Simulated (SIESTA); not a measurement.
Crystal: Al2O3.

```
CELL_PARAMETERS angstrom
2.39880 1.38495 4.46271
-2.39880 1.38495 4.46271
0.00000 -2.76990 4.46271
ATOMIC_POSITIONS crystal
Al 0.69320 0.69320 0.69320
Al 0.30680 0.30680 0.30680
Al 0.50000 0.50000 0.50000
Al 0.00000 0.00000 0.00000
O 0.10797 0.39604 0.72036
O 0.27964 0.89203 0.60396
O 0.60396 0.27964 0.89203
O 0.39604 0.72036 0.10797
O 0.72036 0.10797 0.39604
O 0.89203 0.60396 0.27964
```

Measurements of this composition are mostly on another form, of space group No. 167.

Base run:

```yaml
Program: SIESTA 5.4.2
Functional: PBEsol
Potentials_or_basis: PseudoDojo 0.4 standard (PBEsol files)
Basis: DZP (energy shift 0.003 Ry)
Grid_cutoff: 800 Ry
Energy_shift: 0.003 Ry
k_mesh: 7 × 7 × 7
Occupations: fermi-dirac, width 0.05 eV
Spin: no spin polarisation
```

Its results: band gap on the k mesh 5.97 eV, indirect (least direct gap 5.99 eV); pressure 4.9 GPa; largest force 0.333 eV/Å.

Task: The run is repeated on the same cell with these changes: functional from PBEsol to LDA; potentials or basis from PseudoDojo 0.4 standard (PBEsol files) to PseudoDojo 0.4 standard (LDA files). What comes out?

Result: Band gap on the k mesh 6.02 eV, indirect (least direct gap 6.03 eV); pressure -2.3 GPa; largest force 0.132 eV/Å.

Caveats: the basis of atomic orbitals isn't converged, which shifts pressures, moduli and gaps.

Not every run made on this cell is shown here.
